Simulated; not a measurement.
This run on NaVS2 needs a look.

File input.yaml:

```yaml
crystal:
  lattice:
    - [1.7993010104, 1.0388269227, 6.4610546979]
    - [-1.7993010104, 1.0388269227, 6.4610546979]
    - [0.0, -2.0776538454, 6.4610546979]
  atoms:
    - { symbol: V, position: [0.0, 0.0, 0.0], spin: 2.0 }
    - { symbol: S, position: [0.73562113, 0.73562113, 0.73562113] }
    - { symbol: S, position: [0.26437887, 0.26437887, 0.26437887] }
    - { symbol: Na, position: [0.5, 0.5, 0.5] }
hamiltonian:
  xc: r2scan
  pseudopotentials: { kind: paw }
magnetization:
  spin_polarized: true
kpoints:
  mp_grid: { grid: [9, 9, 9] }
scf:
  occupations: { method: fermi_dirac, width: 0.3 }
  n_extra_bands: 0
  max_iter: 50
output:
  forces: true
  stress: true
  eigenvalues: true
relax:
  f_tol: 0.01
  max_steps: 40
  cell: { stress_tol: 0.05 }
```

Potentials or basis: built-in PAW.

Run with:

```bash
$ dft run input.yaml --threads 2 --pin off --max-ram 5632MiB --backend cpu --events-out ev --progress --plain --runs-dir out
```

Output:

```text
Error: inconsistent input (scf.n_extra_bands): n_bands = 17 cannot host the net starting moment |Σ_I m_I| = 2.0000 μB: with N_el = 34 the majority spin channel must hold (N_el + |M|)/2 = 18.0000 electrons at no more than one per band — at least 18 bands (17 bands cap the reachable moment at 2·n_bands − N_el = 0.0000 μB); raise scf.n_extra_bands until at least 18 bands are solved (omitted, it auto-derives to 24)
```

Task: What happened, and what is wrong with the input?

Result: The program refused the input. The input holds a flaw that was put in on purpose: too few bands (scf.n_extra_bands = 0; scf.occupations = method fermi_dirac, width 0.3).

A sound run on the same cell differs in these lines of the main input:
```diff
@@ -19,3 +19 @@
-  occupations: { method: fermi_dirac, width: 0.3 }
-  n_extra_bands: 0
-  max_iter: 50
+  occupations: { method: fermi_dirac, width: 0.05 }
```
